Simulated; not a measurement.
## GdCd under changes of volume

One of the cells (26.570 Å³/atom); the others are scaled copies at fixed shape and fractional positions:

```
Gd Cd
1.0
     3.75959    0.00000    0.00000
     0.00000    3.75959    0.00000
     0.00000    0.00000    3.75959
Gd Cd
1 1
Direct
  0.50000 0.50000 0.50000
  0.00000 0.00000 0.00000
```

The cell comes from a database or a generator and needn't be the stable form of this composition.

| Property | Result |
| --- | --- |
| Program | unnamed code |
| Functional | PBE |
| Potentials or basis | built-in PAW |
| Cutoff | 420 eV (not typed: the program's choice for these potentials) |
| k mesh | 7 × 7 × 7 |
| Occupations | fermi-dirac, width 0.05 eV |
| Spin | collinear spin, ferromagnetic start |
| Starting moments | [7.0, 0.0] μB |

```tsv
volume (Å³/atom)	energy over the lowest point (meV/atom)	pressure (GPa)	moment (μB per cell)
24.976	32.46	5.1	7.55
25.507	17.95	3.7	7.54
26.039	8.00	2.4	7.53
26.570	2.16	1.2	7.51
27.101	0.00	0.2	7.50
27.633	1.18	-0.8	7.49
28.164	?	?	?
```

Question: What does the run at 28.164 Å³/atom give?

Answer: Energy over the lowest point 5.33 meV/atom; pressure -1.6 GPa; moment 7.47 μB per cell.

Worked out: A Birch-Murnaghan fit of order 3 (a polynomial in V^(-2/3)) to the other rows has its minimum at 27.17 Å³/atom with B0 = V·E''(V) = 50 GPa and B' = 4.4. It gives 5.34 meV/atom at 28.164 Å³/atom, against the run's 5.33, and -dE/dV = -1.7 GPa, against -1.6. A straight line through the other rows of the moment, of slope -0.0237 μB per Å³/atom, extrapolates to 7.48 μB, against the run's 7.47.

Energies are extrapolated to zero smearing.

Caveats: without U or exact exchange the f levels are misplaced, which can shift volumes.

Cost: 7 timed runs behind this (PBE single point; inputs of 2 atoms) needed 2.3 to 2.8 s of wall time each (median 2.4 s), on 2 threads of Arm Neoverse V2. Launch command: `dft run input.yaml --threads 2 --pin off --max-ram 5120MiB --backend cpu --events-out ev --progress --plain --runs-dir out`. The hosts were shared, so the times are rough. The program was a development build.
